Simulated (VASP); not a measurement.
# NbC (Niobocarbide) (Fm-3m) in VASP: a series of runs

Aim: see how the results for NbC (Niobocarbide) move with the level of theory and the settings. Levels: PW91, PBEsol. Tasks: electron localisation function, single point.

All numbers are computed with VASP 6.6.1; they aren't measurements. Logs are shortened: lines on timing, memory, paths and dates and some standing lists are left out, and cuts for length are marked.

**1. Starting point**

It takes space group Fm-3m (No. 225, cubic). The conventional cell has a = 4.469 Å, b = 4.469 Å, c = 4.469 Å, α = 90.00°, β = 90.00°, γ = 90.00°. Nb (site symmetry m-3m) is surrounded by 6 C at 2.23 Å. C (site symmetry m-3m) has 6 Nb at 2.23 Å as nearest neighbours.

**2. Electron localisation function, PW91**

The input, INCAR:

```
SYSTEM = NbC
  PREC = Accurate
  ENCUT = 900
  EDIFF = 1E-7
  ISMEAR = -5
  SIGMA = 0.05
  LREAL = .FALSE.
  LASPH = .TRUE.
  NELM = 100
  ALGO = Normal
  ISIF = 2
  LWAVE = .FALSE.
  LCHARG = .TRUE.
  GGA = 91
  LELF = .TRUE.
  AMIX = 0.2
  BMIX = 1E-4
  AMIX_MAG = 0.8
  BMIX_MAG = 1E-4
```

The input, NbC.cif:

```cif
data_NbC
_cell_length_a 4.46910000
_cell_length_b 4.46910000
_cell_length_c 4.46910000
_cell_angle_alpha 90.00000000
_cell_angle_beta 90.00000000
_cell_angle_gamma 90.00000000
_space_group_name_H-M_alt 'Fm-3m'
_space_group_name_Hall '-F 4 2 3'
_space_group_IT_number 225
loop_
_space_group_symop_operation_xyz
'x,y,z'
'-x,-y,-z'
'-y,x,z'
'y,-x,-z'
'-x,-y,z'
'x,y,-z'
'y,-x,z'
'-y,x,-z'
'x,-y,-z'
'-x,y,z'
'-y,-x,-z'
'y,x,z'
'-x,y,-z'
'x,-y,z'
'y,x,-z'
'-y,-x,z'
'z,x,y'
'-z,-x,-y'
'z,-y,x'
'-z,y,-x'
'z,-x,-y'
'-z,x,y'
'z,y,-x'
'-z,-y,x'
'-z,x,-y'
'z,-x,y'
'-z,-y,-x'
'z,y,x'
'-z,-x,y'
'z,x,-y'
'-z,y,x'
'z,-y,-x'
'y,z,x'
'-y,-z,-x'
'x,z,-y'
'-x,-z,y'
'-y,z,-x'
'y,-z,x'
'-x,z,y'
'x,-z,-y'
'-y,-z,x'
'y,z,-x'
'-x,-z,-y'
'x,z,y'
'y,-z,-x'
'-y,z,x'
'x,-z,y'
'-x,z,-y'
'x,y+1/2,z+1/2'
'-x,-y+1/2,-z+1/2'
'-y,x+1/2,z+1/2'
'y,-x+1/2,-z+1/2'
[... 63 lines left out ...]
'-z+1/2,y,-x+1/2'
'z+1/2,-x,-y+1/2'
'-z+1/2,x,y+1/2'
'z+1/2,y,-x+1/2'
'-z+1/2,-y,x+1/2'
'-z+1/2,x,-y+1/2'
'z+1/2,-x,y+1/2'
'-z+1/2,-y,-x+1/2'
'z+1/2,y,x+1/2'
'-z+1/2,-x,y+1/2'
'z+1/2,x,-y+1/2'
'-z+1/2,y,x+1/2'
'z+1/2,-y,-x+1/2'
'y+1/2,z,x+1/2'
'-y+1/2,-z,-x+1/2'
'x+1/2,z,-y+1/2'
'-x+1/2,-z,y+1/2'
'-y+1/2,z,-x+1/2'
'y+1/2,-z,x+1/2'
'-x+1/2,z,y+1/2'
'x+1/2,-z,-y+1/2'
'-y+1/2,-z,x+1/2'
'y+1/2,z,-x+1/2'
'-x+1/2,-z,-y+1/2'
'x+1/2,z,y+1/2'
'y+1/2,-z,-x+1/2'
'-y+1/2,z,x+1/2'
'x+1/2,-z,y+1/2'
'-x+1/2,z,-y+1/2'
'x+1/2,y+1/2,z'
'-x+1/2,-y+1/2,-z'
'-y+1/2,x+1/2,z'
'y+1/2,-x+1/2,-z'
'-x+1/2,-y+1/2,z'
'x+1/2,y+1/2,-z'
'y+1/2,-x+1/2,z'
'-y+1/2,x+1/2,-z'
'x+1/2,-y+1/2,-z'
'-x+1/2,y+1/2,z'
'-y+1/2,-x+1/2,-z'
'y+1/2,x+1/2,z'
'-x+1/2,y+1/2,-z'
'x+1/2,-y+1/2,z'
'y+1/2,x+1/2,-z'
'-y+1/2,-x+1/2,z'
'z+1/2,x+1/2,y'
'-z+1/2,-x+1/2,-y'
'z+1/2,-y+1/2,x'
'-z+1/2,y+1/2,-x'
'z+1/2,-x+1/2,-y'
'-z+1/2,x+1/2,y'
'z+1/2,y+1/2,-x'
'-z+1/2,-y+1/2,x'
'-z+1/2,x+1/2,-y'
'z+1/2,-x+1/2,y'
'-z+1/2,-y+1/2,-x'
'z+1/2,y+1/2,x'
'-z+1/2,-x+1/2,y'
'z+1/2,x+1/2,-y'
'-z+1/2,y+1/2,x'
'z+1/2,-y+1/2,-x'
'y+1/2,z+1/2,x'
'-y+1/2,-z+1/2,-x'
'x+1/2,z+1/2,-y'
'-x+1/2,-z+1/2,y'
'-y+1/2,z+1/2,-x'
'y+1/2,-z+1/2,x'
'-x+1/2,z+1/2,y'
'x+1/2,-z+1/2,-y'
'-y+1/2,-z+1/2,x'
'y+1/2,z+1/2,-x'
'-x+1/2,-z+1/2,-y'
'x+1/2,z+1/2,y'
'y+1/2,-z+1/2,-x'
'-y+1/2,z+1/2,x'
'x+1/2,-z+1/2,y'
'-x+1/2,z+1/2,-y'
loop_
_atom_site_label
_atom_site_type_symbol
_atom_site_symmetry_multiplicity
_atom_site_Wyckoff_symbol
_atom_site_fract_x
_atom_site_fract_y
_atom_site_fract_z
_atom_site_occupancy
Nb1 Nb 4 a 0.0000000000 0.0000000000 0.0000000000 1
C1 C 4 b 0.5000000000 0.0000000000 0.0000000000 1
```

The input, KPOINTS:

```
Automatic mesh
0
Monkhorst
  6 6 6
  0 0 0
```

The input, POSCAR:

```
Nb C 
 1.0000000000000000
     4.4691000000000001    0.0000000000000000    0.0000000000000000
     0.0000000000000000    4.4691000000000001    0.0000000000000000
     0.0000000000000000    0.0000000000000000    4.4691000000000001
 Nb  C  
   4   4
Cartesian
  0.0000000000000000  0.0000000000000000  0.0000000000000000
  0.0000000000000000  2.2345500000000000  2.2345500000000000
  2.2345500000000000  0.0000000000000000  2.2345500000000000
  2.2345500000000000  2.2345500000000000  0.0000000000000000
  2.2345500000000000  0.0000000000000000  0.0000000000000000
  0.0000000000000000  2.2345500000000000  0.0000000000000000
  0.0000000000000000  0.0000000000000000  2.2345500000000000
  2.2345500000000000  2.2345500000000000  2.2345500000000000
```

Potentials or basis: VASP PAW PBE potentials, release 64 (Nb_sv, C_h).

Started as:

```
$ ase convert -i cif -o vasp NbC.cif POSCAR
$ cat potpaw_PBE.64/Nb_sv/POTCAR potpaw_PBE.64/C_h/POTCAR > POTCAR
$ mpirun -np 1 vasp_std > vasp.out
```

OUTCAR:

```text
SYSTEM = NbC
   PREC = Accurate
   ENCUT = 900
   EDIFF = 1E-7
   ISMEAR = -5
   LREAL = .FALSE.
   LASPH = .TRUE.
   NELM = 100
   ISIF = 2
   GGA = 91
   AMIX = 0.2
   AMIX_MAG = 0.8

 ion  position               nearest neighbor table
   1  0.000  0.000  0.000-   5 2.23   6 2.23   7 2.23   7 2.23   6 2.23   5 2.23
   2  0.000  0.500  0.500-   6 2.23   7 2.23   8 2.23   6 2.23   7 2.23   8 2.23
   3  0.500  0.000  0.500-   5 2.23   7 2.23   8 2.23   5 2.23   8 2.23   7 2.23
   4  0.500  0.500  0.000-   5 2.23   6 2.23   8 2.23   8 2.23   5 2.23   6 2.23
   5  0.500  0.000  0.000-   1 2.23   3 2.23   4 2.23   3 2.23   4 2.23   1 2.23
   6  0.000  0.500  0.000-   1 2.23   2 2.23   4 2.23   2 2.23   1 2.23   4 2.23
   7  0.000  0.000  0.500-   1 2.23   2 2.23   3 2.23   1 2.23   2 2.23   3 2.23
   8  0.500  0.500  0.500-   2 2.23   3 2.23   4 2.23   4 2.23   3 2.23   2 2.23

  LATTYP: Found a simple cubic cell.
 ALAT       =     4.4691000000

  Lattice vectors:

 A1 = (   4.4691000000,   0.0000000000,   0.0000000000)
 A2 = (   0.0000000000,   4.4691000000,   0.0000000000)
 A3 = (   0.0000000000,   0.0000000000,   4.4691000000)

Analysis of symmetry for initial positions (statically):
=====================================================================
 Subroutine PRICEL returns following result:

  LATTYP: Found a face centered cubic cell.
 ALAT       =     4.4691000000

  Lattice vectors:

 A1 = (   2.2345500000,  -2.2345500000,   0.0000000000)
 A2 = (   2.2345500000,   0.0000000000,   2.2345500000)
 A3 = (   0.0000000000,  -2.2345500000,   2.2345500000)

   4 primitive cells build up your supercell.

 Routine SETGRP: Setting up the symmetry group for a
 simple cubic supercell.

 Subroutine GETGRP returns: Found 48 space group operations
 (whereof 48 operations were pure point group operations)
 out of a pool of 48 trial point group operations.

The static configuration has the point symmetry O_h .

Analysis of symmetry for dynamics (positions and initial velocities):
=====================================================================
 Subroutine PRICEL returns following result:

  LATTYP: Found a face centered cubic cell.
 ALAT       =     4.4691000000

  Lattice vectors:

 A1 = (   2.2345500000,  -2.2345500000,   0.0000000000)
[... 100 lines left out ...]
   LREAL  =      F    real-space projection
   EDIFFG = 0.1E-05   stopping-criterion for IOM
   NSW    =      0    number of steps for IOM
   IBRION =     -1    ionic relax: 0-MD 1-quasi-New 2-CG
   NFREE  =      0    steps in history (QN), initial steepest desc. (CG)
   ISIF   =      2    stress and relaxation
   ISYM   =      2    0-nonsym 1-usesym 2-fastsym
   POTIM  = 0.5000    time-step for ionic-motion
   TEBEG  =    0.0;   TEEND  =   0.0 temperature during run
   PSTRESS=    0.0 pullay stress
   NELECT =      68.0000    total number of electrons
   NUPDOWN=      -1.0000    fix difference up-down
   EMIN   =  10.00;   EMAX   =-10.00  energy-range for DOS
   EFERMI =   0.00;   METHOD = LEGACY
   ISMEAR =    -5;   SIGMA  =   0.05  broadening in eV -4-tet -1-fermi 0-gaus
   EFERMI_NEDOS =   21; number of points for ismear=-14 and -15
   IALGO  =     38    algorithm
   IMIX   =      4    mixing-type and parameters
     AMIX     =   0.20;   BMIX     =  0.00
     AMIX_MAG =   0.80;   BMIX_MAG =  0.00
  volume/ion in A,a.u.               =      11.16        75.30
  Fermi-wavevector in a.u.,A,eV,Ry     =   1.495172  2.825465 30.416346  2.235538
  Thomas-Fermi vector in A             =   2.607351
   LORBIT       =      0    0 simple, 1 ext, 2 COOP (PROOUT), +10 PAW based schemes
   GGA     = 91    functional components
   LHFCALC =     F    Hartree Fock is set to
   AEXX    =    0.0000 exact exchange contribution
   IVDW    =     0    specifies the selected vdW correction
   LEPSILON=     F    determine dielectric tensor
   LRPA    =     F    only Hartree local field effects (RPA)
 non-spin polarized calculation
 Fermi weights with tetrahedron method with Bloechl corrections
  energy-cutoff  :      900.00
  volume of cell :       89.26
 maximum number of plane-waves:      5491
 NGX is ok and might be reduce to    48
   NGX = 21   NGY = 21   NGZ = 21

 number of electron      68.0000000 magnetization

 Free energy of the ion-electron system (eV)
  ---------------------------------------------------
  ext. energy  EPLUGINS =         0.00000000
  ---------------------------------------------------
  free energy    TOTEN  =       -82.17463686 eV

  energy without entropy =      -82.17463686  energy(sigma->0) =      -82.17463686

 E-fermi :  12.9224     XC(G=0): -13.1197

 val. band max:       12.8909657152   @ k =   0.4167   0.2500   0.2500
 cond. band min:      12.9778178938   @ k =   0.2500   0.0833   0.0833
 fundamental gap:      0.0868521787
 Fermi energy:        12.9223925156

 k-point     1 :       0.0833    0.0833    0.0833
  band No.  band energies     occupation
      1     -42.7434      2.00000
      2     -42.6089      2.00000
      3     -42.6089      2.00000
      4     -42.6089      2.00000
      5     -19.2770      2.00000
      6     -19.2770      2.00000
[... 419 lines left out ...]
     39      15.0367      0.00000
     40      15.0437      0.00000

------------------------ aborting loop because EDIFF is reached ----------------------------------------

  FORCE on cell =-STRESS in cart. coord.  units (eV):
  Direction    XX          YY          ZZ          XY          YZ          ZX
  --------------------------------------------------------------------------------------
  -------------------------------------------------------------------------------------
  Total        1.9989184      1.9989184      1.9989184      0.0000000     -0.0000000     -0.0000000
  in kB       35.8794209     35.8794209     35.8794209      0.0000000     -0.0000000     -0.0000000
  external PRESSURE =      35.8794209 kB  Pullay stress =       0.0000000 kB

 VOLUME and BASIS-vectors are now :
 -----------------------------------------------------------------------------
  energy-cutoff  :      900.00
  volume of cell :       89.26
      direct lattice vectors                 reciprocal lattice vectors
     4.469100000  0.000000000  0.000000000     0.223758699  0.000000000  0.000000000
     0.000000000  4.469100000  0.000000000     0.000000000  0.223758699  0.000000000
     0.000000000  0.000000000  4.469100000     0.000000000  0.000000000  0.223758699

 POSITION                                       TOTAL-FORCE (eV/Angst)
 -----------------------------------------------------------------------------------
      0.00000      0.00000      0.00000        -0.000000      0.000000     -0.000000
      0.00000      2.23455      2.23455        -0.000000      0.000000      0.000000
      2.23455      0.00000      2.23455        -0.000000     -0.000000      0.000000
      2.23455      2.23455      0.00000        -0.000000     -0.000000     -0.000000
      2.23455      0.00000      0.00000         0.000000      0.000000     -0.000000
      0.00000      2.23455      0.00000         0.000000      0.000000     -0.000000
      0.00000      0.00000      2.23455         0.000000     -0.000000     -0.000000
      2.23455      2.23455      2.23455         0.000000      0.000000     -0.000000
 -----------------------------------------------------------------------------------
    total drift:                                0.000000      0.000000     -0.000000

  FREE ENERGIE OF THE ION-ELECTRON SYSTEM (eV)
  ---------------------------------------------------
  free  energy   TOTEN  =       -82.1746368628 eV

  energy  without entropy=      -82.1746368628  energy(sigma->0) =      -82.17463686
```

Wall time 1.9 min (1 thread of Intel Xeon Platinum 8259CL at 2.50GHz (Skylake/Cascade Lake), shared host); peak memory 0.34 GiB.

What came out:

| Item | Value |
| --- | --- |
| Free energy | -82.1746 eV |
| Pressure | 3.6 GPa |

Caveat: the cutoff is under 1.25 times the usual one of these potentials, so pressure, stress and relaxed cells hold a basis-set (Pulay) error; the PAW data sets were made with another functional, which shifts forces and pressure a little; tetrahedron occupations give inexact forces and stress in metals.

**3. Single point, PBEsol**

The input, INCAR:

```
PREC = Accurate ; ENCUT = 550
EDIFF = 1E-7 ; ISMEAR = 0
SIGMA = 0.05 ; LREAL = F
LASPH = T ; NELM = 80
ALGO = Normal ; ISIF = 2
LWAVE = F ; LCHARG = F
GGA = PS
```

The input, KPOINTS:

```
regular mesh
0
Gamma
  10 10 10
```

The input, POSCAR:

```
NbC
3.1601
    0.000000000000      0.707113698934      0.707113698934
    0.707113698934      0.000000000000      0.707113698934
    0.707113698934      0.707113698934      0.000000000000
Nb C
1 1
Direct
    0.0000000000      0.0000000000      0.0000000000
    0.5000000000      0.5000000000      0.5000000000
```

Potentials or basis: VASP PAW PBE potentials, release 64 (Nb_sv_GW, C_GW).

Started as:

```
$ cat potpaw_PBE.64/Nb_sv_GW/POTCAR potpaw_PBE.64/C_GW/POTCAR > POTCAR
$ mpirun -np 1 vasp_std > vasp.out
```

It took 13 s on 1 thread of Intel Xeon Platinum 8259CL at 2.50GHz (Skylake/Cascade Lake), shared host; peak memory 0.15 GiB.

It converged, with:

| Quantity | Value |
| --- | --- |
| Free energy | -23.1492 eV |
| Pressure | -4.9 GPa |
| Band gap on the k mesh | none (metal or under the smearing width) |

Levels at points of the mesh, in eV from the Fermi level:
| k point | band 5 | band 6 | band 7 | band 8 | band 9 | band 10 | band 11 | band 12 |
| --- | --- | --- | --- | --- | --- | --- | --- | --- |
| (0.00, 0.00, 0.00) | -13.27 | -1.20 | -1.20 | -1.20 | -0.07 | -0.07 | -0.07 | 0.48 |
| (0.50, 0.00, 0.00) | -9.56 | -7.45 | -5.00 | -5.00 | 2.28 | 2.28 | 3.72 | 5.86 |
| (0.50, 0.50, 0.00) | -11.92 | -4.09 | -3.72 | -1.16 | -1.16 | 2.13 | 3.39 | 3.39 |

Caveat: the PAW data sets were made with another functional, which shifts forces and pressure a little.

**4. The reference run**

An earlier run on the cell as given: functional PBE; potentials or basis VASP PAW PBE potentials, release 64 (Nb_sv, C); cutoff 520 eV; k mesh 10 × 10 × 10; occupations fermi-dirac, width 0.05 eV; no spin polarisation.

- Pressure: 2.7 GPa
- Band gap on the k mesh: none (metal or under the smearing width)

**5. Overview**

| task | level | potentials or basis | k mesh | cutoff (eV) | smearing | monkhorst-Pack mesh | other keys | gap on the mesh (eV) | pressure (GPa) |
| --- | --- | --- | --- | --- | --- | --- | --- | --- | --- |
| electron localisation function | PW91 | VASP PAW PBE potentials, release 64 (Nb_sv, C_h) | 6 × 6 × 6 | 900 | tetrahedron | yes | shifted = yes; AMIX = 0.2; BMIX = 0.0001; AMIX_MAG = 0.8; … | - | 3.6 |
| single point | PBEsol | VASP PAW PBE potentials, release 64 (Nb_sv_GW, C_GW) | 10 × 10 × 10 | 550 | gaussian 0.05 eV | - | - | none | -4.9 |
| single point | PBE | VASP PAW PBE potentials, release 64 (Nb_sv, C) | 10 × 10 × 10 | 520 | fermi-dirac 0.05 eV | - | - | none | 2.7 |

Alike in all rows: no spin polarisation; cell as given.

Caveats: the PAW data sets were made with another functional, which shifts forces and pressure a little (some runs); the cutoff is under 1.25 times the usual one of these potentials, so pressure, stress and relaxed cells hold a basis-set (Pulay) error (some runs); tetrahedron occupations give inexact forces and stress in metals (some runs).

Absolute energies hang on the potentials; compare differences alone.
